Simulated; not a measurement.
NiS (Millerite):

```xyz
6
Lattice="4.8095 2.7768 1.0500 -4.8095 2.7768 1.0500 0.0000 -5.5535 1.0500" Properties=species:S:1:pos:R:3 pbc="T T T"
Ni    1.2670    0.7315    0.2772
Ni    0.0000   -1.4630    0.2772
Ni   -1.2670    0.7315    0.2772
S    -1.6218   -0.9363    1.9416
S     0.0000    1.8727    1.9416
S     1.6218   -0.9363    1.9416
```

| Property | Result |
| --- | --- |
| Program | unnamed code |
| Task | relaxation of cell and atoms |
| Functional | RPBE |
| Dispersion | D4 |
| Potentials or basis | built-in PAW |
| Cutoff | 420 eV (not typed: the program's choice for these potentials) |
| k mesh | 9 × 9 × 9 |
| Occupations | fermi-dirac, width 0.05 eV |
| Spin | collinear spin, ferromagnetic start |
| Starting moments | [1.0, 1.0, 1.0, 0.0, 0.0, 0.0] μB |

At the start: volume 14.02 Å³/atom.

Q: How do energy, volume and symmetry change on relaxing?

A: It ends after 6 steps and the volume is 13.19 Å³/atom (-5.9 %); space group R3m (No. 160, to 0.05 Å); moment 0.00 μB per cell.

Step by step:
| step | energy change (eV) | largest force (eV/Å) | volume (Å³) |
| --- | --- | --- | --- |
| 1 | 0.0000 | 0.3020 | 84.13 |
| 2 | -0.1034 | 0.2109 | 81.45 |
| 3 | -0.1371 | 0.0343 | 78.79 |
| 4 | -0.1380 | 0.0126 | 79.19 |
| 5 | -0.1380 | 0.0030 | 79.17 |
| 6 | -0.1362 | 0.0030 | 79.17 |

Final structure:
```cif
data_structure
_symmetry_space_group_name_H-M 'P 1'
_symmetry_Int_Tables_number 1
_cell_length_a 5.5296
_cell_length_b 5.5296
_cell_length_c 5.5296
_cell_angle_alpha 116.596
_cell_angle_beta 116.596
_cell_angle_gamma 116.596
_cell_volume 79.17
loop_
_atom_site_label
_atom_site_type_symbol
_atom_site_fract_x
_atom_site_fract_y
_atom_site_fract_z
_atom_site_occupancy
Ni1 Ni 0.27130 0.00323 0.00323 1
Ni2 Ni 0.00323 0.00323 0.27130 1
Ni3 Ni 0.00323 0.27130 0.00323 1
S1 S 0.38646 0.72449 0.72449 1
S2 S 0.72449 0.72449 0.38646 1
S3 S 0.72449 0.38646 0.72449 1
```

Caveat: the plane-wave basis is chosen anew once the cell has moved, so the energies of steps on either side of that aren't comparable; the PAW data sets come from PBE, with cores solved anew for the run's functional, which leaves a small shift of forces and pressure; the starting moments weren't kept.

The RPBE+D4 cell relaxation behind this (6 atoms in its input) took 2.4 min of wall time on 2 threads of Intel Xeon Platinum 8488C (Sapphire Rapids), with a peak memory of 0.82 GiB. Command: `dft run input.yaml --threads 2 --pin off --max-ram 5632MiB --backend cpu --events-out ev --progress --plain --runs-dir out`. The host was shared, so the time is rough. The program was a development build.
